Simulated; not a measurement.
Ta:

```
Ta
1.0
    -1.65128    1.65128    1.65128
     1.65128   -1.65128    1.65128
     1.65128    1.65128   -1.65128
Ta
1
Cartesian
  0.0000 0.0000 0.0000
```

Base run:

```yaml
Program: an electronic-structure code
Functional: r2SCAN
Potentials_or_basis: all-electron LAPW, scalar-relativistic
Cutoff: 262 eV
Density_cutoff: 1047 eV
Basis_error_allowed: 0.001 eV/atom
k_mesh: 11 × 11 × 11
Occupations: fermi-dirac, width 0.05 eV
Spin: no spin polarisation
```

Its results: pressure -0.1 GPa.

**Question.** The run is repeated on the same cell with these changes: functional from r2SCAN to RPBE. What comes out?

**Answer.** Pressure 6.1 GPa.

Not every run made on this cell is shown here.

Cost: of two timed runs behind this, the shorter took 9.8 s of wall time and the longer 31 s, on one thread of Arm Neoverse V1 or Intel Xeon at 2.5 GHz (Skylake/Cascade Lake). Shared hosts; development build.
